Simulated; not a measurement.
# RbScS₂ (R-3m), two-dimensional strain map

The calculation used an electronic-structure code, DFT LDA, scalar-relativistic, plane waves, PAW. Settings: plane waves to 420 eV, k-mesh 9×9×9 (Γ-centred), Gaussian smearing 0.05 eV. No spin polarisation. Energies are free energies at this smearing, counted from the undisturbed cell; pressure is positive in compression.

Reference structure (as given, not relaxed at this level; it stands at -3.2 GPa):

```yaml
crystal:
  lattice:
    - [1.91495, 1.10560, 7.55200]
    - [-1.91495, 1.10560, 7.55200]
    - [0.00000, -2.21119, 7.55200]
  atoms:
    - { symbol: Rb, position: [0.00000, 0.00000, 0.00000] }
    - { symbol: Sc, position: [0.50000, 0.50000, 0.50000] }
    - { symbol: S, position: [0.22811, 0.22811, 0.22811] }
    - { symbol: S, position: [0.77189, 0.77189, 0.77189] }
```

The cell is strained by p along both x and y and by q along z, fractional coordinates fixed. Points are written (p, q).

Energy above the undisturbed cell in meV/atom (a dash: not computed):

```csv
p \ q,-0.080,-0.040,0.000,0.080
-0.080,193.6,112.2,72.1,94.3
0.000,12.7,–,0.0,88.1
0.080,123.5,–,175.9,297.8
```

Pressure in GPa:

| p \ q | -0.080 | -0.040 | 0.000 | 0.080 |
| --- | --- | --- | --- | --- |
| -0.080 | 19.4 | 13.6 | 8.9 | 1.8 |
| 0.000 | 2.3 | – | -3.2 | -6.8 |
| 0.080 | -6.2 | – | -8.8 | -10.3 |

Gap on the k-mesh in eV:

```
 p \ q  -0.080  -0.040  0.000  0.080
-0.080    1.02    0.99   0.93   0.72
 0.000    1.64       –   1.58   1.40
 0.080    1.63       –   1.80   1.65
```

Time and hardware: 10 of the runs behind this (LDA single point; inputs of 4 atoms) took 6.8 to 9.5 s of wall time each (median 7.6 s), on one thread (processor not recorded). The program was a development build.
